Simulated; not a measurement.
## A run on MnGa4 that went wrong

The input below was meant for crystalline MnGa4, with PBEsol, plane waves and PAW.

```yaml
crystal:
  lattice:
    - [-2.77186439, 2.77186439, 2.77186439]
    - [2.77186439, -2.77186439, 2.77186439]
    - [2.77186439, 2.77186439, -2.77186439]
  atoms:
    - { symbol: Mn, position: [0.0, 0.0, 0.0], spin: 0.65 }
    - { symbol: Ga, position: [0.0, 0.0, 0.5] }
    - { symbol: Ga, position: [0.0, 0.5, 0.0] }
    - { symbol: Ga, position: [0.5, 0.0, 0.0] }
    - { symbol: Ga, position: [0.5, 0.5, 0.5] }
basis:
  ecutwfc: 420
kpoints:
  mp_grid: { grid: [1, 1, 1] }
hamiltonian:
  xc: pbesol
scf:
  occupations: { method: gaussian, width: 0.1 }
output:
  forces: true
  stress: true
  eigenvalues: true
  populations: true
magnetization:
  spin_polarized: true
```

Command:

```bash
dft run input.yaml --threads 1 --pin off --max-ram 2560MiB --backend cpu --events-out ev --progress --plain --runs-dir out
```

Output, shortened (HF is the Harris–Foulkes energy, dr2 the density residual in eV):

```text
k-points: 1
PAW frozen core: Mn, regenerated for the run's functional, and the local potential with it (the file was generated under x = pbe(κ = 0.804, μ = 0.2195), c = pbe(β = 0.0667))
PAW frozen core: Ga, regenerated for the run's functional, and the local potential with it (the file was generated under x = pbe(κ = 0.804, μ = 0.2195), c = pbe(β = 0.0667))
Initial density: superposition of atomic densities
Starting moments: Σ|m| = 0.65 μB on 1 of 5 sites
SCF iter   1: HF=-18830.966036 eV  Δρ=4.43e-2 (↑4.43e-2 ↓3.59e-2) dr2=6.20e0  dr2_m=5.28e-2  M=0.445 μB ∫|m|=0.511 μB
spin=Collinear: Kerker preconditioning applied to the charge; magnetization (m = ρ↑ − ρ↓) channel mixes plain (no charge-response kernel on spin).
SCF iter   2: HF=-18829.943524 eV  Δρ=3.64e-2 (↑3.27e-2 ↓3.64e-2) dr2=5.94e0  dr2_m=1.70e-1  M=0.188 μB ∫|m|=0.235 μB
spin=Collinear: Resta preconditioning applied to the charge; magnetization (m = ρ↑ − ρ↓) channel mixes plain (no charge-response kernel on spin).
SCF iter   3: HF=-18829.754445 eV  Δρ=2.19e-2 (↑1.73e-2 ↓2.19e-2) dr2=2.42e0  dr2_m=6.86e-2  M=0.163 μB ∫|m|=0.176 μB
SCF iter   4: HF=-18829.171165 eV  Δρ=1.68e-2 (↑1.13e-2 ↓1.68e-2) dr2=9.19e-2  dr2_m=1.25e-1  M=1.058 μB ∫|m|=1.059 μB
   ...
SCF iter  25: HF=-18829.941171 eV  Δρ=6.65e-6 (↑1.66e-6 ↓6.65e-6) dr2=3.43e-8  dr2_m=5.89e-9  M=5.000 μB ∫|m|=5.568 μB
SCF iter  26: HF=-18829.941171 eV  Δρ=2.18e-6 (↑4.19e-7 ↓2.18e-6) dr2=3.56e-9  dr2_m=1.10e-9  M=5.000 μB ∫|m|=5.568 μB
SCF iter  27: F=-18829.941171 eV  HF=-18829.941171 eV  Δρ=2.08e-6 (↑1.97e-7 ↓2.08e-6) dr2=4.61e-9  dr2_m=7.26e-10  M=5.000 μB ∫|m|=5.567 μB
SCF 1 converged in 27 iterations: F = -18829.941171 eV  dr2 = 4.61e-9
at 1 of the mixer's solves, the last at iteration 6, it left a direction of its history that read negative out of its fit and stepped the other way along it
SCF converged after 27 iterations
Magnetization: 4.9996 μB (35.9998 up, 31.0002 down)
Absolute magnetization: 5.5098 μB (∫|ρ↑−ρ↓|, with the PAW one-centre terms)
Per-site moments (μB) at R_I (Å): [(-0.1624, 0.9902), (0.3913, 0.9902), (0.3913, 0.9902), (0.3913, 0.9902), (0.3913, 0.9902)]
Free energy (F): -18829.941171 eV
E sigma→0 (E₀):  -18829.888953 eV
Entropy (-TS):   -0.104438 eV (-20.888 meV/atom)
Fermi energy:    9.769052 eV
--- Forces (eV/Å), atoms counted from 1 ---
  atom   1  Mn     0.00000000    -0.00000000     0.00000000
  atom   2  Ga    -0.00000000    -0.00000000    -0.00000000
  atom   3  Ga     0.00000000    -0.00000000     0.00000000
  atom   4  Ga     0.00000000    -0.00000000    -0.00000000
  atom   5  Ga    -0.00000000    -0.00000000     0.00000000
--- Stress (GPa, compression-positive) ---
       19.255787       0.000000       0.000000
       -0.000000      19.255787      -0.000000
       -0.000000       0.000000      19.255787
  P = ⅓ Tr σ = 19.2558 GPa (192.558 kbar)
```

**Question.** The run finished without an error. What is wrong all the same?

**Answer.** The fault is one k-point for a metal. One point can't sample a Fermi surface. The cure is a converged mesh.

Mended input, as a difference (which also takes the starting moments of the reference run):

```diff
 crystal:
   atoms:
-    - { symbol: Mn, position: [0.0, 0.0, 0.0], spin: 0.65 }
+    - { symbol: Mn, position: [0.0, 0.0, 0.0], spin: 0.59 }
 kpoints:
-  mp_grid: { grid: [1, 1, 1] }
+  mp_grid: { grid: [10, 10, 10] }
```

Result of the mended run: a pressure of -1.85 GPa, site moments (μB) Mn +0.59. The faulty run's energy lay 2.52 eV per atom higher. The faulty run also carried warnings: stability check not made.

The mended run took 51 s on 1 thread of Intel(R) Xeon(R) Processor @ 2.50GHz (Skylake/Cascade Lake), with other jobs on the host, peak memory 0.57 GiB.